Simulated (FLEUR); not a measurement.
PbI2:

```xyz
3
Lattice="4.5550 0.0000 0.0000 -2.2775 3.9447 0.0000 0.0000 0.0000 6.9770" Properties=species:S:1:pos:R:3 pbc="T T T"
Pb    0.0000    0.0000    0.0000
I     2.2775    1.3149    5.1281
I     0.0000    2.6298    1.8489
```

Base run:

```yaml
Program: FLEUR MaX-R8.1 (later development tree)
Functional: LDA
Potentials_or_basis: all-electron
Basis: FLAPW
Kmax: 4.1 1/bohr
k_mesh: 7 × 7 × 4
Occupations: fermi-dirac, width 0.05 eV
Spin: no spin polarisation
```

Its results: band gap on the k mesh 2.04 eV, direct.

Task: The run is repeated on the same cell with these changes: functional from LDA to PBEsol; muffin-tin radii from Pb 2.66, I 2.66 bohr to Pb 2.66, I 2.58 bohr. What comes out?

Result: Band gap on the k mesh 2.12 eV, direct.

Caveats: spin-orbit coupling is left out, which as a rule narrows the gap of such compounds by several tenths of an eV; an odd mesh through Γ misses points on the zone boundary, where band edges often lie (some runs).

Wall time of the runs with 3 atoms in the input: PBEsol single point, 45 s on 4 MPI ranks of Intel Xeon 6975P-C (Granite Rapids); LDA band structure, 72 s on 4 MPI ranks of Arm Neoverse V2. The times give a sense of scale, and aren't a controlled comparison. The hosts were shared with other jobs, which can slow a run.
